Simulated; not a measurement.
## CsFeF3: what changed settings do

The reference input for the program (plane-wave DFT with PAW):

```yaml
crystal:
  lattice:
    - [4.31177, 0.0, 0.0]
    - [0.0, 4.31177, 0.0]
    - [0.0, 0.0, 4.31177]
  atoms:
    - { symbol: Cs, position: [0.0, 0.0, 0.0] }
    - { symbol: Fe, position: [0.5, 0.5, 0.5], spin: 4.0 }
    - { symbol: F, position: [0.0, 0.5, 0.5] }
    - { symbol: F, position: [0.5, 0.5, 0.0] }
    - { symbol: F, position: [0.5, 0.0, 0.5] }
basis:
  ecutwfc: 420
kpoints:
  mp_grid: { grid: [4, 4, 4] }
hamiltonian:
  xc: pbe
scf:
  occupations: { method: gaussian, width: 0.1 }
  lower_state_search: "off"
output:
  forces: true
  stress: true
  eigenvalues: true
  populations: true
magnetization:
  spin_polarized: true
```

Command:

```bash
dft run input.yaml --threads 1 --pin off --max-ram 1331MiB --backend cpu --events-out ev --progress --plain --runs-dir out
```

The run converges in 14 SCF iterations on 10 irreducible k-points: pressure 0.01 GPa, no gap, cell moment 4.00 μB.

Settings here are deliberately varied, not converged. Each trial's input is given as a difference from the reference's; energies are extrapolated to zero smearing where there is one, and pressure is positive in compression.

Question: Trial 1 (atoms moved):

```diff
 crystal:
   atoms:
-    - { symbol: Cs, position: [0.0, 0.0, 0.0] }
-    - { symbol: Fe, position: [0.5, 0.5, 0.5], spin: 4.0 }
-    - { symbol: F, position: [0.0, 0.5, 0.5] }
-    - { symbol: F, position: [0.5, 0.5, 0.0] }
-    - { symbol: F, position: [0.5, 0.0, 0.5] }
+    - { symbol: Cs, position: [-0.0081712743, -0.0100569576, 0.0508298956] }
+    - { symbol: Fe, position: [0.4731302444, 0.5166763223, 0.508869156], spin: 3.82 }
+    - { symbol: F, position: [-0.0029364601, 0.5303804311, 0.5052044755] }
+    - { symbol: F, position: [0.5243861018, 0.4526014271, -0.0441595408] }
+    - { symbol: F, position: [0.5238233684, -0.0348114414, 0.5308514711] }
 basis:
-  ecutwfc: 420
+  ecutwfc: "24 Ha"
 kpoints:
-  mp_grid: { grid: [4, 4, 4] }
+  mp_grid: { grid: [2, 1, 1] }
 hamiltonian:
+  dispersion: d3bj
 scf:
+  n_extra_bands: 2
```

What happens?

Answer: The run converges in 20 SCF iterations on 2 irreducible k-points: pressure 5.92 GPa, largest force 0.789 eV/Å, cell moment 4.00 μB. It warns that the bands leave little room for a larger moment; that one spin channel has no empty band.

Question: Trial 2:

```diff
 crystal:
   atoms:
-    - { symbol: Fe, position: [0.5, 0.5, 0.5], spin: 4.0 }
+    - { symbol: Fe, position: [0.5, 0.5, 0.5], spin: 3.82 }
 hamiltonian:
-  xc: pbe
+  xc: blyp
 scf:
-  occupations: { method: gaussian, width: 0.1 }
+  occupations: { method: cold }
+  convergence: { dr2_threshold: "1e-12 eV" }
```

How does this run end?

Answer: The run converges in 19 SCF iterations on 10 irreducible k-points: pressure 2.39 GPa, no gap, cell moment 4.00 μB. It warns that the state wasn't tested for a lower one.

Question: Trial 3:

```diff
 crystal:
   atoms:
-    - { symbol: Fe, position: [0.5, 0.5, 0.5], spin: 4.0 }
+    - { symbol: Fe, position: [0.5, 0.5, 0.5], spin: 3.82 }
 basis:
-  ecutwfc: 420
+  ecutwfc: "28 Ry"
 output:
+  dos: { method: smearing }
```

How does this run end?

Answer: The run converges in 13 SCF iterations on 10 irreducible k-points: energy 17.3 meV per atom above the reference, pressure -0.03 GPa, no gap, cell moment 4.00 μB. It warns that the cutoff lies under the recommended one, 420 eV for these potentials.

Question: Trial 4:

```diff
 crystal:
   atoms:
-    - { symbol: Fe, position: [0.5, 0.5, 0.5], spin: 4.0 }
+    - { symbol: Fe, position: [0.5, 0.5, 0.5], spin: 3.82 }
 scf:
-  occupations: { method: gaussian, width: 0.1 }
+  occupations: { method: methfessel_paxton, width: 0.0054 }
```

What does the program give?

Answer: The run converges in 13 SCF iterations on 10 irreducible k-points: energy 0.20 meV per atom below the reference, pressure -0.06 GPa, no gap, cell moment 4.00 μB. It warns that the state wasn't tested for a lower one.

Question: Trial 5:

```diff
 crystal:
   atoms:
-    - { symbol: Fe, position: [0.5, 0.5, 0.5], spin: 4.0 }
+    - { symbol: Fe, position: [0.5, 0.5, 0.5], spin: 3.82 }
 hamiltonian:
-  xc: pbe
+  xc: blyp
 scf:
+  convergence: { dr2_threshold: "1e-7 eV" }
```

What happens?

Answer: The run converges in 13 SCF iterations on 10 irreducible k-points: pressure 2.44 GPa, no gap, cell moment 4.00 μB. It warns that the SCF threshold is loose for the stress.

Question: Trial 6:

```diff
 crystal:
   atoms:
-    - { symbol: Fe, position: [0.5, 0.5, 0.5], spin: 4.0 }
+    - { symbol: Fe, position: [0.5, 0.5, 0.5], spin: 3.82 }
 basis:
-  ecutwfc: 420
+  ecutwfc: "33 Ry"
 kpoints:
-  mp_grid: { grid: [4, 4, 4] }
+  mp_grid: { grid: [2, 2, 2] }
 scf:
+  max_iter: 60
```

What happens?

Answer: The run converges in 12 SCF iterations on 4 irreducible k-points: energy 8.31 meV per atom below the reference, pressure -0.04 GPa, no gap, cell moment 4.00 μB.

Wall-clock times with 5 atoms in the input: PBE+D3(BJ) single point, 4.3 s; PBE single point (4 runs), 4 to 8.7 s each; BLYP single point (2 runs), 7.6 to 7.8 s each. They ran on one thread (processor not recorded). The times give a sense of scale, and aren't a controlled comparison. The program was a development build.
